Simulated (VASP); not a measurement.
# Excitons with model screening: electron-hole attraction switched off

LADDER = False leaves out the attraction between electron and hole, which lowers and sharpens the first peaks.

Each of these inputs has this fault, where another one for the same material works. The last column compares the two results.

| Material | What happens |
|---|---|
| ZnSe, F-43m (no. 216) | first bright excitation 2.393 in place of 2.109 eV; spectrum broadened by 0.3 eV (imaginary part of ε) off by up to 49 % of the largest value |
| AlN, F-43m (no. 216) | first bright excitation 5.354 in place of 4.739 eV; spectrum broadened by 0.3 eV (imaginary part of ε) off by up to 84 % of the largest value |
| BN, F-43m (no. 216) | first bright excitation 10.128 in place of 9.385 eV; spectrum broadened by 0.3 eV (imaginary part of ε) off by up to 93 % of the largest value |
| SiC, P6_3mc (no. 186) | first bright excitation 5.551 in place of 5.068 eV; spectrum broadened by 0.3 eV (imaginary part of ε) off by up to 71 % of the largest value |
| C, Fd-3m (no. 227) | first bright excitation 6.830 in place of 6.250 eV; spectrum (imaginary part of ε) off by up to 127 % of the largest value |
| AlAs, F-43m (no. 216) | first bright excitation 2.540 in place of 2.319 eV; spectrum broadened by 0.3 eV (imaginary part of ε) off by up to 47 % of the largest value |
| BP, F-43m (no. 216) | first bright excitation 3.966 in place of 3.687 eV; spectrum broadened by 0.3 eV (imaginary part of ε) off by up to 64 % of the largest value |
| BAs, F-43m (no. 216) | first bright excitation 3.692 in place of 3.435 eV; spectrum broadened by 0.3 eV (imaginary part of ε) off by up to 61 % of the largest value |

The input for ZnSe that works:

INCAR.step1:
```
SYSTEM = ZnSe
  PREC = Accurate
  ENCUT = 330
  ISMEAR = 0
  SIGMA = 0.02
  EDIFF = 1E-8
  LASPH = .TRUE.
  KPAR = 4
  LWAVE = .FALSE.
  LCHARG = .FALSE.
  LEPSILON = .TRUE.
  LRPA = .TRUE.
```

INCAR.step2, as INCAR.step1 but for:
```
- LWAVE = .FALSE.
- LEPSILON = .TRUE.
- LRPA = .TRUE.
+ LWAVE = .TRUE.
```

INCAR.step3, as INCAR.step2 but for:
```
- EDIFF = 1E-8
+ EDIFF = 1E-7
+ ALGO = Exact
+ NELM = 1
+ LOPTICS = .TRUE.
+ ISTART = 1
+ NBANDS = 69
+ NEDOS = 2000
```

INCAR.step4:
```
SYSTEM = ZnSe
  PREC = Accurate
  ENCUT = 330
  ISMEAR = 0
  SIGMA = 0.02
  LASPH = .TRUE.
  KPAR = 4
  LWAVE = .TRUE.
  LCHARG = .FALSE.
  ALGO = EVGW0
  NELMGW = 1
  ISTART = 1
  NBANDS = 69
  ENCUTGW = 120
  NOMEGA = 96
  OMEGAMAX = 20
  NBANDSGW = 25
  PRECFOCK = Fast
```

INCAR.step5:
```
SYSTEM = ZnSe
  PREC = Accurate
  ENCUT = 330
  ISMEAR = 0
  SIGMA = 0.02
  EDIFF = 1E-7
  LASPH = .TRUE.
  KPAR = 4
  LWAVE = .TRUE.
  LCHARG = .FALSE.
  LOPTICS = .TRUE.
  NBANDS = 21
  NEDOS = 2000
```

INCAR.step6:
```
SYSTEM = ZnSe
  PREC = Accurate
  ENCUT = 330
  ISMEAR = 0
  SIGMA = 0.02
  EDIFF = 1E-7
  LASPH = .TRUE.
  KPAR = 4
  LWAVE = .FALSE.
  LCHARG = .FALSE.
  ALGO = TDHF
  NBANDS = 21
  NBANDSO = 3
  NBANDSV = 4
  IBSE = 2
  NBSEEIG = 4
  LHARTREE = .TRUE.
  LADDER = .TRUE.
  LFXC = .FALSE.
  LHFCALC = .TRUE.
  LMODELHF = .TRUE.
  AEXX = 0.1429
  HFSCREEN = 1.2
  SCISSOR = 1.111
  ENCUTGW = 120
  PRECFOCK = Normal
  ANTIRES = 0
  OMEGAMAX = 25
  CSHIFT = 0.15
  NOMEGA = 1000
  ISTART = 1
```

KPOINTS.step1:
```
k-points
0
Gamma
  10 10 10
```

KPOINTS.step2:
```
k-points
0
Gamma
  4 4 4
```

KPOINTS.step5:
```
Automatic mesh
0
Gamma
  6 6 6
  0 0 0
```

POSCAR:
```
ZnSe
1.0
    0.0000000000      2.8338000000      2.8338000000
    2.8338000000      0.0000000000      2.8338000000
    2.8338000000      2.8338000000      0.0000000000
Se Zn
1 1
Direct
    0.7500000000      0.7500000000      0.7500000000
    0.0000000000      0.0000000000      0.0000000000
```

Commands (each step's output is kept before the next begins):
```
cat potpaw_PBE.64/Se_GW/POTCAR potpaw_PBE.64/Zn_GW/POTCAR > POTCAR
cp INCAR.step1 INCAR
cp KPOINTS.step1 KPOINTS
mpirun -np 4 vasp_std > vasp.out
rm WAVECAR CHG
cp INCAR.step2 INCAR
cp KPOINTS.step2 KPOINTS
mpirun -np 4 vasp_std > vasp.out
cp INCAR.step3 INCAR
mpirun -np 4 vasp_std > vasp.out
cp INCAR.step4 INCAR
mpirun -np 4 vasp_std > vasp.out
rm W*.tmp WAVECAR CHG WAVEDER
cp INCAR.step5 INCAR
cp KPOINTS.step5 KPOINTS
mpirun -np 4 vasp_std > vasp.out
cp INCAR.step6 INCAR
mpirun -np 4 vasp_std > vasp.out
```

Changes against the working input:
```
(step 6)
- LADDER = True
+ LADDER = False
```

The working inputs serve as the yardstick here. Their own meshes and cutoffs needn't be converged.

Run times: 24 timed runs behind this (inputs of 2 to 4 atoms) took 34 s to 2.3 h of wall time each (median 2.9 min), on 4 MPI ranks of various AMD EPYC and Intel Xeon processors. The hosts were shared with other jobs.
